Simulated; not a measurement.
## Ti₂Pd under strong compression

```yaml
crystal:
  lattice:
    - [-1.54500, 1.54500, 5.02700]
    - [1.54500, -1.54500, 5.02700]
    - [1.54500, 1.54500, -5.02700]
  atoms:
    - { symbol: Ti, position: [0.34000, 0.34000, 0.00000] }
    - { symbol: Ti, position: [0.66000, 0.66000, 0.00000] }
    - { symbol: Pd, position: [0.00000, 0.00000, 0.00000] }
```

The base volume is that of a database entry, so it needn't be at zero pressure; the structure needn't be the stable phase, at rest or compressed.

Its volume is scaled at fixed shape and fractional positions.

Level of theory: DFT with PBE, scalar-relativistic, in the program; a Γ-centred 16×16×16 k mesh, Fermi–Dirac smearing of 0.05 eV, no spin polarisation. LAPW: all electrons, basis error target 1 meV/atom; PAW: frozen-core files, cutoff 420 eV; norm-conserving: pseudopotentials, cutoff 1155 eV.

Energies are extrapolated to zero smearing and count from the unscaled cell; pressure is positive in compression; gaps take the mesh and a band path. No temperature or zero-point motion is included.

The structure type is held throughout; the real material can change phase at far lower pressure.

| V/V0 | V (Å³/atom) | P LAPW (GPa) | ΔE LAPW (eV/atom) | P PAW − LAPW (GPa) | ΔE PAW − LAPW (meV/atom) |
| --- | --- | --- | --- | --- | --- |
| 1.00 | 16.00 | 2.56 | 0.000 | 0.03 | 0.0 |
| 0.90 | 14.40 | 22.8 | ? | 0.03 | 0.3 |
| 0.55 | 8.80 | 306.4 | 4.294 | -0.47 | -2.9 |
| 0.50 | 8.00 | ? | 6.097 | -0.90 | -6.2 |

Problem. Give the missing entry: row "0.50", column "P LAPW (GPa)".

Solution. 422.7.

Problem. What belongs in the row "0.90", column "ΔE LAPW (eV/atom)"?

Solution. 0.117.

Problem. From the table, what is the rise of the enthalpy H = E + pV up to the last row, and how stiff is the crystal between the last two rows?

Solution. ΔH = 6.097 eV + (422.7 GPa × 8.00 Å³ − 2.56 GPa × 16.00 Å³) × 0.006242 eV/(GPa·Å³) = 26.95 eV/atom, of which pV makes 77 %. The mean bulk modulus there is −ΔP/Δln V = 1220 GPa.

Problem. At the smallest volume, how far does norm-conserving lie from LAPW in pressure and in the largest force component?

Solution. norm-conserving: +0.69 GPa, 0.008 eV/Å, on a LAPW pressure of 422.7 GPa.

Timing: 9 timed runs behind this (inputs of 3 atoms) needed 11 s to 3.9 min of wall time each (median 59 s), on one thread of AMD EPYC 7R43 (Zen 3). Launch command: `dft run input.yaml --threads 1 --pin off --max-ram 3072MiB --backend cpu --events-out ev --progress --plain --runs-dir out`. The hosts were shared with other jobs. The program was a development build.
